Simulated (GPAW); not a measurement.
Crystal: TePtSe.

```
Pt Te Se
1.0
     3.90767    0.00000    0.00000
    -1.95383    3.38414    0.00000
     0.00000    0.00000    5.34241
Pt Te Se
1 1 1
Direct
  0.33333 0.66667 0.99249
  0.00000 0.00000 0.25261
  0.66667 0.33333 0.75490
```

The cell comes from a database or a generator and needn't be the stable form of this composition.

Base run:

- Program: GPAW 26.7.0
- Functional: PBEsol
- Potentials or basis: PAW data sets generated in the run's folder for this functional
- Cutoff: 450 eV
- Basis: pw
- k mesh: 6 × 6 × 4
- Occupations: fermi-dirac, width 0.05 eV
- Spin: no spin polarisation

Its results: band gap on the k mesh none (metal or under the smearing width); pressure -3.1 GPa; largest force 0.049 eV/Å.

**Question.** The run is repeated on the same cell with these changes: functional from PBEsol to LDA; potentials or basis from PAW data sets generated in the run's folder for this functional to the program's PAW data sets (release 1.2.1) made for this functional. What comes out?

**Answer.** Band gap on the k mesh none (metal or under the smearing width); pressure -5.4 GPa; largest force 0.237 eV/Å.

Caveats: the cutoff is short for stress and forces, so pressures can be off by a GPa or more.

Wall time of the runs with 3 atoms in the input: LDA single point, 13 s on one thread of Arm Neoverse V2; PBEsol single point, 25 s on one thread of Arm Neoverse V1. This isn't a like-for-like benchmark. The hosts were shared, so the times are rough.
